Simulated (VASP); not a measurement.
# VH2 (Fm-3m) in VASP: a series of runs, part 2 of 2

VASP 6.6.1.

## 5. Electron localisation function, PBEsol, collinear spin, zero start

INCAR reads:

```
  PREC = Accurate
  ENCUT = 520
  EDIFF = 1E-6
  ISMEAR = 0
  SIGMA = 0.05
  LREAL = False
  LASPH = True
  NELM = 120
  ALGO = Normal
  ISIF = 2
  LWAVE = False
  LCHARG = True
  ISPIN = 2
  MAGMOM = 0 0 0 0 0 0 0 0 0 0 0 0
  LORBIT = 11
  LMAXMIX = 4
  GGA = PS
  LELF = True
```

VH2.cif reads:

```cif
data_VH2
_cell_length_a 4.27100000
_cell_length_b 4.27100000
_cell_length_c 4.27100000
_cell_angle_alpha 90.00000000
_cell_angle_beta 90.00000000
_cell_angle_gamma 90.00000000
_space_group_name_H-M_alt 'Fm-3m'
_space_group_name_Hall '-F 4 2 3'
_space_group_IT_number 225
loop_
_space_group_symop_operation_xyz
'x,y,z'
'-x,-y,-z'
'-y,x,z'
'y,-x,-z'
'-x,-y,z'
'x,y,-z'
'y,-x,z'
'-y,x,-z'
'x,-y,-z'
'-x,y,z'
'-y,-x,-z'
'y,x,z'
'-x,y,-z'
'x,-y,z'
'y,x,-z'
'-y,-x,z'
'z,x,y'
'-z,-x,-y'
'z,-y,x'
'-z,y,-x'
'z,-x,-y'
'-z,x,y'
'z,y,-x'
'-z,-y,x'
'-z,x,-y'
'z,-x,y'
'-z,-y,-x'
'z,y,x'
'-z,-x,y'
'z,x,-y'
'-z,y,x'
'z,-y,-x'
'y,z,x'
'-y,-z,-x'
'x,z,-y'
'-x,-z,y'
'-y,z,-x'
'y,-z,x'
'-x,z,y'
'x,-z,-y'
'-y,-z,x'
'y,z,-x'
'-x,-z,-y'
'x,z,y'
'y,-z,-x'
'-y,z,x'
'x,-z,y'
'-x,z,-y'
'x,y+1/2,z+1/2'
'-x,-y+1/2,-z+1/2'
'-y,x+1/2,z+1/2'
[... 62 lines left out ...]
'-z+1/2,-x,-y+1/2'
'z+1/2,-y,x+1/2'
'-z+1/2,y,-x+1/2'
'z+1/2,-x,-y+1/2'
'-z+1/2,x,y+1/2'
'z+1/2,y,-x+1/2'
'-z+1/2,-y,x+1/2'
'-z+1/2,x,-y+1/2'
'z+1/2,-x,y+1/2'
'-z+1/2,-y,-x+1/2'
'z+1/2,y,x+1/2'
'-z+1/2,-x,y+1/2'
'z+1/2,x,-y+1/2'
'-z+1/2,y,x+1/2'
'z+1/2,-y,-x+1/2'
'y+1/2,z,x+1/2'
'-y+1/2,-z,-x+1/2'
'x+1/2,z,-y+1/2'
'-x+1/2,-z,y+1/2'
'-y+1/2,z,-x+1/2'
'y+1/2,-z,x+1/2'
'-x+1/2,z,y+1/2'
'x+1/2,-z,-y+1/2'
'-y+1/2,-z,x+1/2'
'y+1/2,z,-x+1/2'
'-x+1/2,-z,-y+1/2'
'x+1/2,z,y+1/2'
'y+1/2,-z,-x+1/2'
'-y+1/2,z,x+1/2'
'x+1/2,-z,y+1/2'
'-x+1/2,z,-y+1/2'
'x+1/2,y+1/2,z'
'-x+1/2,-y+1/2,-z'
'-y+1/2,x+1/2,z'
'y+1/2,-x+1/2,-z'
'-x+1/2,-y+1/2,z'
'x+1/2,y+1/2,-z'
'y+1/2,-x+1/2,z'
'-y+1/2,x+1/2,-z'
'x+1/2,-y+1/2,-z'
'-x+1/2,y+1/2,z'
'-y+1/2,-x+1/2,-z'
'y+1/2,x+1/2,z'
'-x+1/2,y+1/2,-z'
'x+1/2,-y+1/2,z'
'y+1/2,x+1/2,-z'
'-y+1/2,-x+1/2,z'
'z+1/2,x+1/2,y'
'-z+1/2,-x+1/2,-y'
'z+1/2,-y+1/2,x'
'-z+1/2,y+1/2,-x'
'z+1/2,-x+1/2,-y'
'-z+1/2,x+1/2,y'
'z+1/2,y+1/2,-x'
'-z+1/2,-y+1/2,x'
'-z+1/2,x+1/2,-y'
'z+1/2,-x+1/2,y'
'-z+1/2,-y+1/2,-x'
'z+1/2,y+1/2,x'
'-z+1/2,-x+1/2,y'
'z+1/2,x+1/2,-y'
'-z+1/2,y+1/2,x'
'z+1/2,-y+1/2,-x'
'y+1/2,z+1/2,x'
'-y+1/2,-z+1/2,-x'
'x+1/2,z+1/2,-y'
'-x+1/2,-z+1/2,y'
'-y+1/2,z+1/2,-x'
'y+1/2,-z+1/2,x'
'-x+1/2,z+1/2,y'
'x+1/2,-z+1/2,-y'
'-y+1/2,-z+1/2,x'
'y+1/2,z+1/2,-x'
'-x+1/2,-z+1/2,-y'
'x+1/2,z+1/2,y'
'y+1/2,-z+1/2,-x'
'-y+1/2,z+1/2,x'
'x+1/2,-z+1/2,y'
'-x+1/2,z+1/2,-y'
loop_
_atom_site_label
_atom_site_type_symbol
_atom_site_symmetry_multiplicity
_atom_site_Wyckoff_symbol
_atom_site_fract_x
_atom_site_fract_y
_atom_site_fract_z
_atom_site_occupancy
V1 V 4 a 0.0000000000 0.0000000000 0.0000000000 1
H1 H 8 c 0.2500000000 0.2500000000 0.7500000000 1
```

KPOINTS reads:

```
regular mesh
0
Gamma
  6 6 6
```

POSCAR reads:

```
V  H 
 1.0000000000000000
     4.2709999999999999    0.0000000000000000    0.0000000000000000
     0.0000000000000000    4.2709999999999999    0.0000000000000000
     0.0000000000000000    0.0000000000000000    4.2709999999999999
 V   H  
   4   8
Cartesian
  0.0000000000000000  0.0000000000000000  0.0000000000000000
  0.0000000000000000  2.1355000000000000  2.1355000000000000
  2.1355000000000000  0.0000000000000000  2.1355000000000000
  2.1355000000000000  2.1355000000000000  0.0000000000000000
  1.0677500000000000  1.0677500000000000  3.2032499999999997
  3.2032499999999997  3.2032499999999997  1.0677500000000000
  3.2032499999999997  1.0677500000000000  3.2032499999999997
  1.0677500000000000  3.2032499999999997  1.0677500000000000
  3.2032499999999997  3.2032499999999997  3.2032499999999997
  1.0677500000000000  1.0677500000000000  1.0677500000000000
  1.0677500000000000  3.2032499999999997  3.2032499999999997
  3.2032499999999997  1.0677500000000000  1.0677500000000000
```

Potentials or basis: VASP PAW PBE potentials, release 64 (V_sv, H).

Run with:

```bash
> ase convert -i cif -o vasp VH2.cif POSCAR
> cat potpaw_PBE.64/V_sv/POTCAR potpaw_PBE.64/H/POTCAR > POTCAR
> mpirun -np 1 vasp_std > vasp.out
```

OUTCAR:

```text
PREC = Accurate
   ENCUT = 520
   EDIFF = 1E-6
   ISMEAR = 0
   LREAL = False
   LASPH = True
   NELM = 120
   ISIF = 2
   ISPIN = 2
   LORBIT = 11
   GGA = PS

 ion  position               nearest neighbor table
   1  0.000  0.000  0.000-   5 1.85   6 1.85   7 1.85   8 1.85   9 1.85  10 1.85  11 1.85  12 1.85

   2  0.000  0.500  0.500-   5 1.85   6 1.85   7 1.85   8 1.85   9 1.85  10 1.85  11 1.85  12 1.85

   3  0.500  0.000  0.500-   5 1.85   6 1.85   7 1.85   8 1.85   9 1.85  10 1.85  11 1.85  12 1.85

   4  0.500  0.500  0.000-   5 1.85   6 1.85   7 1.85   8 1.85   9 1.85  10 1.85  11 1.85  12 1.85

   5  0.250  0.250  0.750-   1 1.85   2 1.85   3 1.85   4 1.85
   6  0.750  0.750  0.250-   1 1.85   2 1.85   3 1.85   4 1.85
   7  0.750  0.250  0.750-   1 1.85   2 1.85   3 1.85   4 1.85
   8  0.250  0.750  0.250-   1 1.85   2 1.85   3 1.85   4 1.85
   9  0.750  0.750  0.750-   1 1.85   2 1.85   3 1.85   4 1.85
  10  0.250  0.250  0.250-   1 1.85   2 1.85   3 1.85   4 1.85
  11  0.250  0.750  0.750-   1 1.85   2 1.85   3 1.85   4 1.85
  12  0.750  0.250  0.250-   1 1.85   2 1.85   3 1.85   4 1.85

  LATTYP: Found a simple cubic cell.
 ALAT       =     4.2710000000
[... 1858 lines left out ...]
 -----------------------------------------------------------------------------------
      0.00000      0.00000      0.00000        -0.000000     -0.000000     -0.000000
      0.00000      2.13550      2.13550         0.000000      0.000000     -0.000000
      2.13550      0.00000      2.13550        -0.000000     -0.000000      0.000000
      2.13550      2.13550      0.00000        -0.000000      0.000000     -0.000000
      1.06775      1.06775      3.20325         0.000000     -0.000000      0.000000
      3.20325      3.20325      1.06775         0.000000     -0.000000      0.000000
      3.20325      1.06775      3.20325         0.000000     -0.000000      0.000000
      1.06775      3.20325      1.06775         0.000000     -0.000000      0.000000
      3.20325      3.20325      3.20325         0.000000     -0.000000      0.000000
      1.06775      1.06775      1.06775         0.000000     -0.000000      0.000000
      1.06775      3.20325      3.20325         0.000000     -0.000000      0.000000
      3.20325      1.06775      1.06775         0.000000     -0.000000      0.000000
 -----------------------------------------------------------------------------------
    total drift:                                0.000000     -0.000000     -0.000000

  FREE ENERGIE OF THE ION-ELECTRON SYSTEM (eV)
  ---------------------------------------------------
  free  energy   TOTEN  =       -68.0933694375 eV

  energy  without entropy=      -68.0842227147  energy(sigma->0) =      -68.08879608

 total charge

# of ion       s       p       d       tot
------------------------------------------
    1        2.210   6.216   3.160  11.585
    2        2.210   6.216   3.160  11.585
    3        2.210   6.216   3.160  11.585
    4        2.210   6.216   3.160  11.585
    5        0.561   0.026   0.000   0.587
    6        0.561   0.026   0.000   0.587
    7        0.561   0.026   0.000   0.587
    8        0.561   0.026   0.000   0.587
    9        0.561   0.026   0.000   0.587
   10        0.561   0.026   0.000   0.587
   11        0.561   0.026   0.000   0.587
   12        0.561   0.026   0.000   0.587
--------------------------------------------------
tot         13.325  25.073  12.638  51.036

 magnetization (x)

# of ion       s       p       d       tot
------------------------------------------
    1        0.000   0.000   0.000   0.000
    2        0.000   0.000   0.000   0.000
    3        0.000   0.000   0.000   0.000
    4        0.000   0.000   0.000   0.000
    5       -0.000   0.000   0.000   0.000
    6       -0.000   0.000   0.000   0.000
    7       -0.000   0.000   0.000   0.000
    8       -0.000   0.000   0.000   0.000
    9       -0.000   0.000   0.000   0.000
   10       -0.000   0.000   0.000   0.000
   11       -0.000   0.000   0.000   0.000
   12       -0.000   0.000   0.000   0.000
--------------------------------------------------
tot          0.000   0.000   0.000   0.000
```

OSZICAR:

```text
N       E                     dE             d eps       ncg     rms          rms(c)
DAV:   1     0.819827554185E+03    0.81983E+03   -0.34062E+04  3000   0.180E+03
DAV:   2    -0.299057051383E+02   -0.84973E+03   -0.83564E+03  3013   0.592E+02
DAV:   3    -0.775537211591E+02   -0.47648E+02   -0.46311E+02  3772   0.152E+02
DAV:   4    -0.787541632135E+02   -0.12004E+01   -0.11696E+01  3752   0.222E+01
DAV:   5    -0.787715358062E+02   -0.17373E-01   -0.17220E-01  3580   0.253E+00    0.485E+01
DAV:   6    -0.683954067352E+02    0.10376E+02   -0.67774E+01  3240   0.572E+01    0.648E+00
DAV:   7    -0.681740673008E+02    0.22134E+00   -0.12180E+00  3215   0.980E+00    0.467E+00
DAV:   8    -0.680933045543E+02    0.80763E-01   -0.20557E-01  3575   0.328E+00    0.912E-01
DAV:   9    -0.680937400016E+02   -0.43545E-03   -0.11137E-02  3305   0.718E-01    0.131E-01
DAV:  10    -0.680933793926E+02    0.36061E-03   -0.24790E-03  3401   0.313E-01    0.331E-02
DAV:  11    -0.680933724490E+02    0.69436E-05   -0.57525E-05  3668   0.601E-02    0.120E-02
DAV:  12    -0.680933706876E+02    0.17614E-05   -0.94779E-06  3257   0.235E-02    0.490E-03
DAV:  13    -0.680933693582E+02    0.13294E-05   -0.32839E-06  2642   0.975E-03    0.815E-04
DAV:  14    -0.680933694375E+02   -0.79288E-07   -0.55480E-08  1902   0.190E-03
   1 F= -.68093369E+02 E0= -.68088796E+02  d E =-.914672E-02  mag=     0.0000
```

stdout:

```text
POSCAR found type information on POSCAR V H
 POSCAR found :  2 types and      12 ions
 scaLAPACK will be used
 -----------------------------------------------------------------------------
|                                                                             |
|                                                                             |
|     You enforced a specific xc type in the INCAR file but a different       |
|     I HOPE YOU KNOW WHAT YOU ARE DOING!                                     |
|                                                                             |
 -----------------------------------------------------------------------------

 LDA part: xc-table for (Slater+PW92), standard interpolation
 POSCAR, INCAR and KPOINTS ok, starting setup
 FFT: planning ... GRIDC
 FFT: planning ... GRID_SOFT
 FFT: planning ... GRID
 WAVECAR not read
 entering main loop
```

It took 48 s on 1 thread of Intel Xeon 6975P-C (Granite Rapids), shared host; peak memory 0.25 GiB.

What came out:

```yaml
Free_energy: -68.0934 eV
Pressure: -12.3 GPa
Band_gap_on_the_k_mesh: none (metal or under the smearing width)
Net_moment: 0.00 μB per cell
Valence_electrons_inside_the_program's_atomic_spheres: V 11.59; H 0.59
```

Caveat: the PAW data sets were made with another functional, which shifts forces and pressure a little.

## 6. The runs side by side

| task | level | spin | k mesh | smearing | gap on the mesh (eV) | pressure (GPa) | moment (μB) |
| --- | --- | --- | --- | --- | --- | --- | --- |
| single point | PBE | collinear, ferromagnetic start | 11 × 11 × 11 | fermi-dirac 0.05 eV | none | -6.8 | 0.00 |
| single point | PBE | collinear, ferromagnetic start | 11 × 11 × 11 | gaussian 0.02 eV | none | -6.8 | 0.11 |
| electron localisation function | PBEsol | collinear, zero start | 6 × 6 × 6 | gaussian 0.05 eV | none | -12.3 | 0.00 |

Alike in all rows: potentials or basis VASP PAW PBE potentials, release 64 (V_sv, H); cell as given; cutoff (eV) 520.

Every run on the cell as given and a fine mesh finds a metal. The pressure there spans -12.3 GPa (PBEsol) to -6.8 GPa (PBE); a positive pressure means that this level wants a larger cell, a negative one a smaller.

Caveats: the PAW data sets were made with another functional, which shifts forces and pressure a little (some runs).

Total energies depend on the potentials used, so only differences within one code and one set of settings carry meaning.
